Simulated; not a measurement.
# HfB: the cost of one run

Method: DFT PBE, scalar-relativistic, plane waves, PAW.

1 further run of the same task is left out (set aside as unsound or not needed).

### 1 The starting structure

It takes space group Fm-3m (No. 225, cubic). The conventional cell has a = 4.620 Å, b = 4.620 Å, c = 4.620 Å, α = 90.00°, β = 90.00°, γ = 90.00°. Hf (site symmetry m-3m) is surrounded by 6 B at 2.31 Å. B (site symmetry m-3m) has 6 Hf at 2.31 Å as nearest neighbours.

Structure file:

```cif
data_structure
_symmetry_space_group_name_H-M 'P 1'
_symmetry_Int_Tables_number 1
_cell_length_a 3.2668
_cell_length_b 3.2668
_cell_length_c 3.2668
_cell_angle_alpha 60.000
_cell_angle_beta 60.000
_cell_angle_gamma 60.000
_cell_volume 24.65
loop_
_atom_site_label
_atom_site_type_symbol
_atom_site_fract_x
_atom_site_fract_y
_atom_site_fract_z
_atom_site_occupancy
Hf1 Hf 0.50000 0.50000 0.50000 1
B1 B 0.00000 0.00000 0.00000 1
```

The structure comes from the Crystallography Open Database.

### 9 Plan of the scan

The energy is mapped over two normal modes frozen in (zone-centre modes of the cell shown).

The axes are (1) amplitude of mode 4 (453 cm⁻¹), largest displacement: 7 values from −0.118 Å; (2) amplitude of mode 6 (453 cm⁻¹), largest displacement: 7 values from −0.118 Å.

Nothing else is relaxed (the cell and all other modes fixed). Energies count from the relaxed high-symmetry cell. Points are written as (first, second).

Displacement patterns for an amplitude of 1 (Å):

```tsv
atom	x1	y1	z1	x2	y2	z2
Hf1	-0.061	0.000	0.000	0.000	0.000	-0.061
B2	1.000	0.000	0.000	0.000	0.000	1.000
```

(The set-up runs are not shown.)

### 10 The run at (−0.118 Å, −0.039 Å)

File input.yaml:

```yaml
crystal:
  lattice:
    - [0.0, 2.416878813, 2.416878813]
    - [2.416878813, 0.0, 2.416878813]
    - [2.416878813, 2.416878813, 0.0]
  atoms:
    - { symbol: Hf, position: [0.4990139328, 0.5019708815, 0.5009860672] }
    - { symbol: B, position: [0.0162813294, -0.0325419709, -0.0162813294] }
basis:
  ecutwfc: 520.0
kpoints:
  mp_grid: { grid: [16, 16, 16] }
hamiltonian:
  xc: pbe
scf:
  occupations: { method: gaussian, width: 0.15 }
output:
  forces: true
  stress: true
  eigenvalues: true
```

Command:

```sh
$ dft run input.yaml --threads 1 --pin off --max-ram 2048MiB --backend cpu --events-out ev --progress --plain --runs-dir out
```

Q: Estimate wall time and peak memory on 1 thread of Arm Neoverse V1, shared host.

About 78 s, with a peak of 1 GiB.
